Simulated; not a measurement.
**Two structures of Ti₃Sn under several functionals**

Plane-wave DFT with scalar-relativistic PAW potentials (420 eV, r2SCAN 500 eV). Each structure was relaxed within its symmetry at each level.
A. P6_3/mmc, 8 atoms in the computed cell, a = 5.917 Å, c = 4.760 Å; sites (symmetry × multiplicity) Ti mm2 × 6, Sn -6m2 × 2
B. Cmcm, 8 atoms in the computed cell, a = 5.776 Å, b = 10.511 Å, c = 4.750 Å; sites (symmetry × multiplicity) Ti ..m × 8 + m2m × 4, Sn m2m × 4
(cells at PBE)

Does the choice of functional change which is lower?

| level | E(B) − E(A) (meV/atom) | V(A) (Å³/atom) | V(B) (Å³/atom) |
| --- | --- | --- | --- |
| PBE | -3.4 | 18.04 | 18.02 |
| PBEsol | -4.3 | 17.35 | 17.33 |
| r2SCAN | -5.2 | 17.83 | 17.80 |

No: wherever the difference exceeds numerical noise B is lower; the difference varies by 1.8 meV/atom between levels. The margin is a few meV per atom, within the functionals' error and close to that of the meshes, so vibrations or another level could turn it.

Time and hardware: 6 timed runs behind this (inputs of 8 atoms) took 28 s to 7.8 min of wall time each (median 88 s), on 2 threads of various Arm Neoverse and Intel Xeon processors. The hosts were shared, and the program was a development build.
